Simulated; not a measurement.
**Density of states of YMn2Si2**

```
CELL_PARAMETERS angstrom
-1.96200 1.96200 5.22850
1.96200 -1.96200 5.22850
1.96200 1.96200 -5.22850
ATOMIC_POSITIONS crystal
Y 0.00000 0.00000 0.00000
Mn 0.75000 0.25000 0.50000
Mn 0.25000 0.75000 0.50000
Si 0.37500 0.37500 0.00000
Si 0.62500 0.62500 0.00000
```

The geometry is COD entry 1539059, unchecked; take it as a test cell. Its inner coordinates are ideal values, not refined ones.

Other magnetic orders may lie lower; this is the state that the run reached.

Method: DFT, PBE, all-electron LAPW, scalar-relativistic.

Sampling and basis: a Γ-centred 8×8×10 k mesh, Fermi–Dirac smearing of 0.03 eV, basis error target 1 meV/atom, spin-polarised from start moments Mn2 4, Mn3 4 μB, ending with a cell moment of 3.57 μB; this mesh doesn't keep the crystal's whole symmetry, which leaves small spurious terms.

States per eV and cell, averaged over 0.6 eV, from -9.4 to 4.8 eV, with energies (bin centres) from the Fermi level; empty bins are left out. The partial columns, the largest 5 alone, are projections on Löwdin-orthogonalised atomic shells (those that the program's projection atoms carry: the occupied ones and, for some elements, an empty d or f shell; other empty shells have no column), summed over atoms of an element and both spins. Weights on diffuse s and p shells depend on that basis and aren't pure angular character.

```json
{"E (eV)": "-9.2", "spin-up": "0.46", "spin-down": "0.47", "Mn 3d": "0.02", "Si 3p": "0.06", "Y 4d": "0.03", "Si 3s": "0.49", "Mn 4s": "0.19"}
{"E (eV)": "-8.6", "spin-up": "1.05", "spin-down": "1.03", "Mn 3d": "0.10", "Si 3p": "0.12", "Y 4d": "0.20", "Si 3s": "1.32", "Mn 4s": "0.22"}
{"E (eV)": "-8.0", "spin-up": "0.28", "spin-down": "0.25", "Mn 3d": "0.03", "Si 3p": "0.07", "Y 4d": "0.04", "Si 3s": "0.25", "Mn 4s": "0.10"}
{"E (eV)": "-7.4", "spin-up": "0.73", "spin-down": "0.66", "Mn 3d": "0.12", "Si 3p": "0.18", "Y 4d": "0.16", "Si 3s": "0.73", "Mn 4s": "0.17"}
{"E (eV)": "-6.8", "spin-up": "0.58", "spin-down": "0.69", "Mn 3d": "0.16", "Si 3p": "0.14", "Y 4d": "0.10", "Si 3s": "0.78", "Mn 4s": "0.06"}
{"E (eV)": "-6.2", "spin-up": "0.00", "spin-down": "0.01", "Mn 3d": "0.00", "Si 3p": "0.00", "Y 4d": "0.00", "Si 3s": "0.01", "Mn 4s": "0.00"}
{"E (eV)": "-5.0", "spin-up": "0.46", "spin-down": "0.12", "Mn 3d": "0.09", "Si 3p": "0.31", "Y 4d": "0.05", "Si 3s": "0.02", "Mn 4s": "0.05"}
{"E (eV)": "-4.4", "spin-up": "1.50", "spin-down": "1.21", "Mn 3d": "0.55", "Si 3p": "1.38", "Y 4d": "0.20", "Si 3s": "0.09", "Mn 4s": "0.28"}
{"E (eV)": "-3.8", "spin-up": "1.15", "spin-down": "1.14", "Mn 3d": "0.65", "Si 3p": "1.11", "Y 4d": "0.16", "Si 3s": "0.08", "Mn 4s": "0.18"}
{"E (eV)": "-3.2", "spin-up": "2.07", "spin-down": "0.92", "Mn 3d": "1.21", "Si 3p": "1.32", "Y 4d": "0.19", "Si 3s": "0.06", "Mn 4s": "0.11"}
{"E (eV)": "-2.6", "spin-up": "3.82", "spin-down": "2.13", "Mn 3d": "2.80", "Si 3p": "2.21", "Y 4d": "0.55", "Si 3s": "0.09", "Mn 4s": "0.10"}
{"E (eV)": "-2.0", "spin-up": "3.41", "spin-down": "2.33", "Mn 3d": "3.30", "Si 3p": "1.60", "Y 4d": "0.52", "Si 3s": "0.05", "Mn 4s": "0.05"}
{"E (eV)": "-1.4", "spin-up": "3.67", "spin-down": "2.56", "Mn 3d": "4.62", "Si 3p": "0.86", "Y 4d": "0.47", "Si 3s": "0.04", "Mn 4s": "0.03"}
{"E (eV)": "-0.8", "spin-up": "3.16", "spin-down": "2.25", "Mn 3d": "4.27", "Si 3p": "0.41", "Y 4d": "0.40", "Si 3s": "0.05", "Mn 4s": "0.03"}
{"E (eV)": "-0.2", "spin-up": "1.44", "spin-down": "2.16", "Mn 3d": "2.31", "Si 3p": "0.35", "Y 4d": "0.67", "Si 3s": "0.04", "Mn 4s": "0.03"}
{"E (eV)": "0.4", "spin-up": "0.97", "spin-down": "1.76", "Mn 3d": "1.82", "Si 3p": "0.22", "Y 4d": "0.50", "Si 3s": "0.03", "Mn 4s": "0.03"}
{"E (eV)": "1.0", "spin-up": "2.02", "spin-down": "3.84", "Mn 3d": "4.37", "Si 3p": "0.42", "Y 4d": "0.76", "Si 3s": "0.04", "Mn 4s": "0.06"}
{"E (eV)": "1.6", "spin-up": "0.92", "spin-down": "1.90", "Mn 3d": "1.65", "Si 3p": "0.27", "Y 4d": "0.71", "Si 3s": "0.03", "Mn 4s": "0.02"}
{"E (eV)": "2.2", "spin-up": "0.58", "spin-down": "2.12", "Mn 3d": "1.52", "Si 3p": "0.31", "Y 4d": "0.66", "Si 3s": "0.06", "Mn 4s": "0.03"}
{"E (eV)": "2.8", "spin-up": "1.32", "spin-down": "0.88", "Mn 3d": "0.53", "Si 3p": "0.45", "Y 4d": "0.83", "Si 3s": "0.18", "Mn 4s": "0.05"}
{"E (eV)": "3.4", "spin-up": "1.15", "spin-down": "1.49", "Mn 3d": "0.52", "Si 3p": "0.47", "Y 4d": "1.16", "Si 3s": "0.20", "Mn 4s": "0.06"}
{"E (eV)": "4.0", "spin-up": "2.18", "spin-down": "1.69", "Mn 3d": "0.50", "Si 3p": "0.61", "Y 4d": "1.87", "Si 3s": "0.31", "Mn 4s": "0.15"}
{"E (eV)": "4.6", "spin-up": "2.13", "spin-down": "2.49", "Mn 3d": "0.52", "Si 3p": "0.85", "Y 4d": "2.23", "Si 3s": "0.31", "Mn 4s": "0.16"}
```

Which of the resolved shells contributes most within 0.3 eV of the Fermi level?

Mn 3d, with 62 % of all states there; Y 4d follows with 20 %.

Where is the centre of the filled Mn 3d states between -14 eV and the top of the filled states?

-1.80 eV from the Fermi level.

Run time: the run behind this (5 atoms in its input) took 6.4 min of wall time on 2 threads (processor not recorded). The program was a development build.
